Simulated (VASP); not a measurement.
Here is a VASP 6.6.1 calculation.

File INCAR:

```
PREC     = Accurate       # precision mode
ENCUT    = 520            # plane-wave cutoff, eV
EDIFF    = 1E-6           # SCF threshold, eV
ISMEAR   = 0              # smearing method
SIGMA    = 0.05           # smearing width, eV
LREAL    = False          # projectors in reciprocal space
LASPH    = True           # aspherical terms in the spheres
NELM     = 100            # most SCF steps
ALGO     = Fast           # electronic algorithm
ISIF     = 2              # what is computed and relaxed
LWAVE    = False          # write WAVECAR
LCHARG   = False          # write CHGCAR
ISPIN    = 2              # spin polarisation
MAGMOM   = 0.5 -0.5 0 0   # initial moments
LORBIT   = 11             # projections on sites
LMAXMIX  = 4              # l up to which the mixer works
LDAU     = True           # DFT+U
LDAUTYPE = 2            
LDAUL    = 2 -1           # shell
LDAUU    = 2 0            # U, eV
LDAUJ    = 0 0          
LDAUPRINT= 1            
GGA      = CA             # functional
```

KPOINTS

```
Automatic mesh
0
Gamma
  7 7 4
```

The input POSCAR:

```
TaN
1.0
    3.0480018400      0.0000000000      0.0000000000
   -1.5240009200      2.6396470300      0.0000000000
    0.0000000000      0.0000000000      4.9179997800
Ta N
2 2
Direct
    0.0000000000      0.0000000000      0.0000000000
    0.0000000000      0.0000000000      0.5000000000
    0.3333333333      0.6666666667      0.2500000000
    0.6666666667      0.3333333333      0.7500000000
```

Potentials or basis: VASP PAW LDA potentials, release 64 (Ta_pv, N).

Command:

```console
$ cat potpaw_LDA.64/Ta_pv/POTCAR potpaw_LDA.64/N/POTCAR > POTCAR
$ mpirun -np 1 vasp_std > vasp.out
```

(1) Predict the band gap on the k mesh.

(2) Estimate the net moment.

(3) Predict the pressure.

Answers

(1) none (metal or under the smearing width).

(2) 0.00 μB per cell.

(3) 50.6 GPa.

Caveat: the pressure on the cell as given is tens of GPa.

Cost: the LDA+U single point behind this (4 atoms in its input) took 23 s of wall time on one MPI rank of Intel Xeon Platinum 8488C (Sapphire Rapids). The host was shared with other jobs, which can slow a run.
